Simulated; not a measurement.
## RbSbO₂ (C2/c): the band gap by level of theory

All numbers come from a plane-wave code. The values are computed, non-magnetic, and not measurements.

Structure: an 8-atom cell of RbSbO₂ (C2/c) from a materials database, at its r2SCAN minimum. The symmetry is C2/c (No. 15, monoclinic); conventional cell a = 7.997 Å, b = 9.031 Å, c = 5.593 Å, β = 123.3°, 21.10 Å³ an atom. Rb has 6 O at 2.82–3.20 Å; Sb has 4 O at 1.97–2.18 Å; O has 2 Sb at 1.97–2.18 Å and 3 Rb at 2.82–3.20 Å.

```
Rb Sb O
1.0
     3.99835   -4.51533   -0.00530
     3.99835    4.51533   -0.00530
    -3.06577    0.00000    4.67831
Rb Sb O
2 2 4
Cartesian
  1.6990 -1.2800 3.5034
  3.2319 1.2800 1.1643
  3.2319 -3.7102 1.1643
  1.6990 3.7102 3.5034
  4.1700 0.4253 3.6874
  -0.7720 0.4253 3.3194
  5.7029 -0.4253 1.3483
  0.7609 -0.4253 0.9803
```

On this one geometry the levels give:
```csv
level,k mesh,gap (eV),kind,edges,least direct gap (eV),rough cost
PBE+SOC,6×6×6,2.26,indirect,Γ–Y (0.75) → Y,2.26,5 core-minutes
r2SCAN,6×6×6,2.56,indirect,Γ–Y (0.75) → Y,2.57,70 core-seconds
HSE06,4×4×4,3.22,indirect,Γ–Y (0.75) → Y,3.23,10 core-minutes
PBE0,4×4×4,3.94,indirect,Γ–Y (0.75) → Y,3.95,11 core-minutes
```
Wave cutoffs: 420 eV, 500 eV (r2SCAN).
Points off the special ones are mesh points or PBE's searched band edges, reused at the other levels. PBE's own run along the path (2.26 eV) came before the search for the edges and missed one, so it isn't listed.
Costs come from shared machines and give only the order. The runs had 4 threads of Arm Neoverse V2 (shared host).

With HSE06 the valence top lies at Γ–Y (0.75 of the way from Γ) and the conduction bottom at Y, 3.22 eV higher; the smallest vertical gap, at Y, is 3.23 eV. Least and direct gap differ so little that the kind isn't settled.

Direct and least gap lie within 0.04 eV at some levels, so the kind of gap isn't settled.

Only the levels marked +SOC include spin-orbit coupling.

The meshes of the hybrids are coarse, so their gaps aren't converged to the digits shown.
